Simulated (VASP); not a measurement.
# TiPt: relaxation of cell and atoms with PBE

Crystal: TiPt.

```
CELL_PARAMETERS angstrom
4.60029 0.00000 0.00000
0.00000 2.76817 0.00000
0.00000 0.00000 4.85031
ATOMIC_POSITIONS crystal
Ti 0.25000 0.50000 0.69878
Ti 0.75000 0.50000 0.30122
Pt 0.25000 0.00000 0.18781
Pt 0.75000 0.00000 0.81219
```

The cell comes from a database or a generator and needn't be the stable form of this composition.

```
Program                : VASP 6.6.1
Task                   : relaxation of cell and atoms
Functional             : PBE
Potentials or basis    : VASP PAW PBE potentials, release 64 (Ti_sv, Pt)
Cutoff                 : 600 eV
k mesh                 : 4 × 6 × 4
Occupations            : gaussian, width 0.1 eV
Spin                   : no spin polarisation
Dipole correction      : no
Further INCAR settings : ALGO = Normal; EDIFF = 1e-07; IBRION = 2; EDIFFG = -0.04; NSW = 60; ISIF = 3
```

```yaml
Relaxed_volume: 15.66 Å³/atom
Relaxed_cell: a = 4.636 Å, b = 2.763 Å, c = 4.888 Å, α = 90.00°, β = 90.00°, γ = 90.00°
Space_group_after_relaxing_to_0.05_Å: Pmma (No. 51)
Energy_gained_by_relaxing: 3.1 meV/atom
Ionic_steps: 6
Pressure_after_relaxing: 0.0 GPa
Largest_force_after_relaxing: 0.038 eV/Å
Band_gap_on_the_k_mesh: none (metal or under the smearing width)
```

Forces on the atoms (eV/Å):
```
Ti   0.000  0.000 -0.038
Ti   0.000  0.000  0.038
Pt   0.000  0.000 -0.017
Pt   0.000  0.000  0.017
```

Stress tensor (GPa, compression positive):
```
-0.04  0.00  0.00
 0.00  0.13  0.00
 0.00  0.00 -0.03
```

Step by step:
| step | energy change (eV) | largest force (eV/Å) | pressure (GPa) | volume (Å³) |
| --- | --- | --- | --- | --- |
| 1 | 0.0000 | 0.1481 | 2.93 | 61.77 |
| 2 | 0.0145 | 0.0355 | -4.91 | 64.32 |
| 3 | -0.0106 | 0.0721 | -0.34 | 62.76 |
| 4 | -0.0119 | 0.0607 | 0.02 | 62.64 |
| 5 | -0.0120 | 0.0620 | -0.02 | 62.66 |
| 6 | -0.0123 | 0.0383 | 0.02 | 62.62 |

Final structure:
```
Ti Pt
1.0
     4.63649    0.00000    0.00000
     0.00000    2.76294    0.00000
     0.00000    0.00000    4.88846
Ti Pt
2 2
Direct
  0.25000 0.50000 0.69692
  0.75000 0.50000 0.30308
  0.25000 0.00000 0.18756
  0.75000 0.00000 0.81244
```

Levels at points of the mesh, in eV from the Fermi level:
```csv
k point,band 19,band 20,band 21,band 22,band 23,band 24,band 25,band 26
"(0.00, 0.00, 0.00)",-2.21,-2.11,-1.06,-0.33,-0.25,-0.13,0.66,1.77
"(0.50, 0.00, 0.00)",-2.01,-2.01,-0.77,-0.77,0.18,0.18,1.03,1.03
"(0.00, 0.50, 0.00)",-1.72,-1.18,-1.16,-0.86,-0.06,0.25,0.89,1.71
"(0.50, 0.50, 0.00)",-0.95,-0.95,-0.65,-0.65,0.76,0.76,0.84,0.84
"(0.00, 0.00, 0.50)",-2.28,-2.05,-1.25,-0.55,-0.43,-0.12,0.24,0.64
"(0.50, 0.00, 0.50)",-1.90,-1.90,-1.87,-1.87,-0.86,-0.86,0.80,0.80
"(0.00, 0.50, 0.50)",-1.34,-0.53,-0.38,0.31,0.84,0.87,0.95,2.42
"(0.50, 0.50, 0.50)",0.36,0.36,0.61,0.61,1.05,1.05,1.21,1.21
```

It took 2.9 min on 1 thread of AMD EPYC 9R45 (Zen 5), on a shared host, peak memory 0.2 GiB.

Caveat: the k mesh is coarse (spacing up to 0.38 Å⁻¹), so the values aren't converged. Spin-orbit coupling is left out, which matters for the levels of Pt.
